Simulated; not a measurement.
## MnPd (P4/mmm): couplings from the magnetic force theorem

```
Mn Pd
1.0
     2.87700    2.87700    0.00000
     0.00000    0.00000    3.58500
     2.87700   -2.87700    0.00000
Mn Pd
2 2
Direct
  0.00000 0.00000 0.00000
  0.50000 0.00000 0.50000
  0.50000 0.50000 0.00000
  0.00000 0.50000 0.50000
```

The source of the geometry is a structure as deposited in COD, repeated to hold the magnetic orders; atoms and cell stay fixed.

Functional, mesh and filling: PBE, 8×8×8 k mesh, Fermi–Dirac smearing of 0.05 eV. PAW means the program on its default frozen-core files. Site moments are integrated in spheres about the atoms. Start moments (μB): Mn1 3.8, Mn2 -3.8.

Site moments (μB): Mn1 3.84, Mn2 -3.84, Pd3 0.00, Pd4 0.00. Cell moment 0.00 μB.

Couplings come from the force theorem (directions of the magnetic atoms constrained, all else relaxed) on a 8×8×8 mesh, with E = −Σ J e_i·e_j over ordered pairs of unit vectors, so positive J favours parallel moments.

```csv
pair,count,J PAW (meV)
Mn1–Mn at 2.88 Å,4,-23.23
Mn1–Mn at 3.58 Å,2,+13.21
Mn1–Mn at 4.07 Å,4,+3.80
Mn1–Mn at 4.60 Å,8,-2.52
Mn1–Mn at 5.42 Å,8,-2.28
Mn1–Mn at 5.75 Å,4,+3.65
Mn1–Mn at 6.43 Å,8,+0.48
Mn1–Mn at 6.78 Å,8,+0.97
Mn1–Mn at 7.17 Å,2,+0.75
Mn1–Mn at 7.36 Å,16,-0.13
Mn1–Mn at 7.73 Å,8,+0.16
Mn1–Mn at 8.14 Å,4,+0.29
```

**Question.** What ordering temperature follows for classical moments?

**Answer.** 1280 K in mean field, and 1010 K by Tyablikov's decoupling, from all shells, not only those listed. Mean field overestimates it as a rule, and the couplings show only that this order is stable against small turns, not that no other order lies lower.

The couplings come from one mesh, and their convergence in k wasn't tested.

The runs typed with the search for lower states off end where their start leads. These are results for the start and cell typed. The real compound can order otherwise, in a larger cell, or not at all, since semilocal functionals at zero temperature often overstate magnetism.

Cost: the run behind this (4 atoms in its input) took 3.8 min on 2 threads of Intel Xeon Platinum 8259CL (Skylake/Cascade Lake), with a peak memory of 1.1 GiB. Launch command: `dft run input.yaml --threads 2 --pin off --max-ram 6144MiB --backend cpu --events-out ev --progress --plain --runs-dir out`. The host was shared, so the time is rough. The program was a development build.
